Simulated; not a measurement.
## Al$_{2}$O$_{3}$: axial (c/a) deformation path

Theory: DFT r2SCAN, scalar-relativistic, plane waves, PAW. The runs took a 500 eV cutoff, a Γ-centred 12×12×12 mesh and Gaussian smearing (0.05 eV). No spin polarisation. Energies are free energies at this smearing, counted from the undisturbed cell; pressure is positive in compression.

Zero of the scan (relaxed at this level; this form isn't the usual structure):

```yaml
crystal:
  lattice:
    - [1.50139, 0.86683, 5.78003]
    - [-1.50139, 0.86683, 5.78003]
    - [0.00000, -1.73366, 5.78003]
  atoms:
    - { symbol: Al, position: [0.80695, 0.80695, 0.80695] }
    - { symbol: Al, position: [0.30668, 0.30668, 0.30668] }
    - { symbol: O, position: [0.97195, 0.97195, 0.97195] }
    - { symbol: O, position: [0.41787, 0.41787, 0.41787] }
    - { symbol: O, position: [0.19355, 0.19355, 0.19355] }
```

At fixed volume and fractional coordinates, lengths along (0.000, 0.000, 1.000) are scaled against those across it; ρ is that ratio over its starting value.

```tsv
ρ	ΔE (meV/atom)
0.800	321.9
0.850	172.2
0.920	46.4
0.960	11.3
1.000	0.0
1.050	17.0
1.100	66.2
1.200	253.4
1.300	547.3
```

Question: Predict the gap on the mesh (eV) at each point.

Answer:
```csv
ρ,gap on the mesh (eV)
0.800,3.99
0.850,4.37
0.920,4.71
0.960,4.90
1.000,5.07
1.050,5.22
1.100,5.31
1.200,4.78
1.300,3.63
```

Cost: 9 runs of about 4.1 core-minutes in all, on Intel Xeon Processor @ 2.70GHz (shared hosts).